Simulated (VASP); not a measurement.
Here is a VASP 6.6.1 calculation.

File INCAR:

```
ALGO     = Fast           # electronic algorithm
EDIFF    = 1E-7           # SCF threshold, eV
EDIFFG   = -0.01          # ionic threshold
ENCUT    = 600            # plane-wave cutoff, eV
GGA      = RE             # functional
IBRION   = 2              # ionic algorithm
ISIF     = 3              # what is computed and relaxed
ISMEAR   = -1             # smearing method
IVDW     = 11             # dispersion correction
LASPH    = T              # aspherical terms in the spheres
LCHARG   = F              # write CHGCAR
LREAL    = F              # projectors in reciprocal space
LWAVE    = F              # write WAVECAR
NELM     = 60             # most SCF steps
NSW      = 40             # ionic steps
PREC     = Accurate       # precision mode
SIGMA    = 0.05           # smearing width, eV
```

The input KPOINTS:

```
k-points
0
Gamma
  5 5 7
```

Contents of POSCAR:

```
WO3
1.0
    5.3031000000      0.0000000000      0.0000000000
    0.0000000000      5.3031000000      0.0000000000
    0.0000000000      0.0000000000      3.9348000000
W O
2 6
Direct
    0.0000000000      0.5000000000      0.0664000000
    0.5000000000      0.0000000000      0.9336000000
    0.0000000000      0.5000000000      0.5060000000
    0.5000000000      0.0000000000      0.4940000000
    0.2500000000      0.2500000000      0.0000000000
    0.7500000000      0.2500000000      0.0000000000
    0.7500000000      0.7500000000      0.0000000000
    0.2500000000      0.7500000000      0.0000000000
```

Potentials or basis: VASP PAW PBE potentials, release 64 (W_sv, O).

Launch:

```sh
$ cat potpaw_PBE.64/W_sv/POTCAR potpaw_PBE.64/O/POTCAR > POTCAR
$ mpirun -np 1 vasp_std > vasp.out
```

Estimate the relaxed volume.

14.34 Å³/atom.

Predict the band gap on the k mesh.

0.61 eV, indirect (least direct gap 0.61 eV).

Estimate the dispersion energy per atom.

-0.257 eV.

Final structure:
```
W O
1.0
     5.34258    0.00000    0.00000
     0.00000    5.34258    0.00000
     0.00000    0.00000    4.01795
W O
2 6
Direct
  0.00000 0.50000 0.07183
  0.50000 0.00000 0.92817
  0.00000 0.50000 0.50958
  0.50000 0.00000 0.49042
  0.25000 0.25000 0.00000
  0.75000 0.25000 0.00000
  0.75000 0.75000 0.00000
  0.25000 0.75000 0.00000
```

Caveat: the PAW data sets were made with another functional, which shifts forces and pressure a little; spin-orbit coupling is left out, which moves the levels of the heavy elements; an odd mesh through Γ misses points on the zone boundary, where band edges often lie. Zero-point motion and thermal expansion aren't in these numbers.

Run time: the revPBE+D3 cell relaxation behind this (8 atoms in its input) needed 14 min of wall time on one MPI rank of Intel Xeon 6975P-C (Granite Rapids). The host was shared with other jobs.
